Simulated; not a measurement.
**Calculated with an electronic-structure code: LuPd3, settings compared**

The input file (plane waves):

```yaml
crystal:
  lattice:
    - [4.068234, 0.0, 0.0]
    - [0.0, 4.068234, 0.0]
    - [0.0, 0.0, 4.068234]
  atoms:
    - { symbol: Lu, position: [0.0, 0.0, 0.0] }
    - { symbol: Pd, position: [0.0, 0.5, 0.5] }
    - { symbol: Pd, position: [0.5, 0.0, 0.5] }
    - { symbol: Pd, position: [0.5, 0.5, 0.0] }
  symmetry: { tolerance: 0.0003 }
kpoints:
  mp_grid: { grid: [5, 5, 5], shift: [0, 0, 0] }
magnetization:
  spin_polarized: false
scf:
  occupations: { method: fermi_dirac, width: 0.0196 }
hamiltonian:
  pseudopotentials: { kind: paw }
  xc: r2scan
basis:
  ecutwfc: 500
output:
  forces: true
  stress: true
  eigenvalues: true
```

Run with:

```bash
dft run input.yaml --threads 1 --pin off --max-ram 2560MiB --backend cpu --events-out ev --progress --plain --runs-dir out
```

Origin of the cell: a database entry, scaled a little.

Output of this run (shortened):

```
SCF iter   1: F=—  HF=-35704.612816 eV  Δρ=1.86e-2  dr2=2.47e-1  dr2_τ=4.58e-2
SCF iter   2: F=—  HF=-35704.646013 eV  Δρ=9.93e-3  dr2=2.64e-2  dr2_τ=1.03e-2  defer=20
SCF iter   3: F=—  HF=-35704.636367 eV  Δρ=5.41e-3  dr2=7.09e-3  dr2_τ=4.29e-4  defer=10
SCF iter   4: F=—  HF=-35704.635967 eV  Δρ=2.32e-3  dr2=5.14e-3  dr2_τ=3.75e-4  defer=27
SCF iter   5: F=—  HF=-35704.635157 eV  Δρ=6.26e-4  dr2=3.61e-4  dr2_τ=1.74e-5  defer=17
SCF iter   6: F=—  HF=-35704.635129 eV  Δρ=2.62e-4  dr2=3.29e-5  dr2_τ=4.81e-6  defer=17
SCF iter   7: F=—  HF=-35704.635133 eV  Δρ=1.06e-4  dr2=5.45e-6  dr2_τ=3.44e-7  defer=17
SCF iter   8: F=—  HF=-35704.635133 eV  Δρ=3.18e-5  dr2=4.24e-7  dr2_τ=3.13e-8  defer=17
SCF iter   9: F=—  HF=-35704.635133 eV  Δρ=1.62e-5  dr2=1.12e-7  dr2_τ=4.87e-9
SCF iter  10: F=-35704.635133 eV  HF=-35704.635133 eV  Δρ=1.91e-6  dr2=2.08e-9  dr2_τ=2.65e-10
SCF 1 converged in 10 iterations: F = -35704.635133 eV  dr2 = 2.08e-9
SCF converged after 10 iterations
Free energy (F): -35704.635133 eV
Harris-Foulkes:  -35704.635133 eV  (|F-HF|=2.95e-9)
Internal energy: -35704.629260 eV  (E = F + TS)
E sigma→0 (E₀):  -35704.632196 eV
Entropy (-TS):   -0.005874 eV (-1.468 meV/atom)
Fermi energy:    18.592211 eV
--- Per-component energies (eV) ---
  E_band       = -384.287258
  E_kinetic    = 1970.264547
  E_local      = -11413.916486  (includes V_loc(G=0)·N_el)
  E_nonlocal   = 1221.650249
  E_hartree    = 4723.697422
  E_xc         = -697.845926
  E_vxc        = -994.521083  (∫ρ·V_xc dr)
  E_paw        = -18701.075535  (= ΣΔE_a)
  E_vpaw       = -683.506656  (= ΣTr[D̂ρ^β])
  E_aug_tail   = 0.000325  (compensation charges beyond the density's cutoff)
  E_vtau       = 68.342856  (kinetic-family band-sum trace: ∫τ·v_τ [+ j·A + Jᵃ·Aᵃ] dr)
  E_ewald      = -12806.725118
  E_core_change = -0.678737  (= ΣΔE_core)
  E_smearing   = -0.005874  (= −TS)
  Σ components = -35704.635133   (vs F -35704.635133, Δ=0.00e0)
--- Forces (eV/Å), atoms counted from 1 ---
  atom   1  Lu    -0.000000     0.000000     0.000000
  atom   2  Pd     0.000000     0.000000    -0.000000
  atom   3  Pd     0.000000    -0.000000    -0.000000
  atom   4  Pd     0.000000     0.000000     0.000000
  max |Σ_I F_I| component: 0.0 eV/Å
--- Stress (GPa, compression-positive) ---
       -2.429507       0.000000       0.000000
       -0.000000      -2.429507       0.000000
       -0.000000       0.000000      -2.429507
  P = ⅓ Tr σ = -2.4295 GPa (-24.295 kbar)
```

The same input was run again with these changes:

1. `kpoints.mp_grid.shift` [0, 0, 0] → [0.5, 0.5, 0.5]; `crystal.symmetry` { tolerance: 0.0003 } → { detect: false }; `hamiltonian.xc` r2scan → rpbe
2. `hamiltonian.xc` r2scan → revpbe
3. `kpoints.mp_grid.grid` [5, 5, 5] → [6, 6, 6]; `scf.convergence.dr2_threshold` default → 1.0e-11

```csv
run,end,SCF iterations,P (GPa),max force component (eV/Å),moment (μB),ΔE(σ→0) (meV/atom)
base,converged,10,-2.43,0.000,–,0
1,converged,8,6.36,0.000,–,–
2,converged,8,4.64,0.000,–,–
3,converged,13,-1.90,0.000,–,10.72
```

Energies are compared only where functional, datasets, charge and starting cell are the same.

Caveats of the base run: no moments, though an odd count or open d shells may carry them; no spin-orbit coupling, though heavy elements are present; the k mesh is coarse if the cell is a metal.

Run 1: forces of this functional can be a tenth off on datasets made under PBE.
Run 2: forces of this functional can be a tenth off on datasets made under PBE.

The base run ran for 3.2 s on 1 thread of Intel(R) Xeon(R) 6975P-C (Granite Rapids), on a shared host, peak memory 0.48 GiB, from the program's own first density.
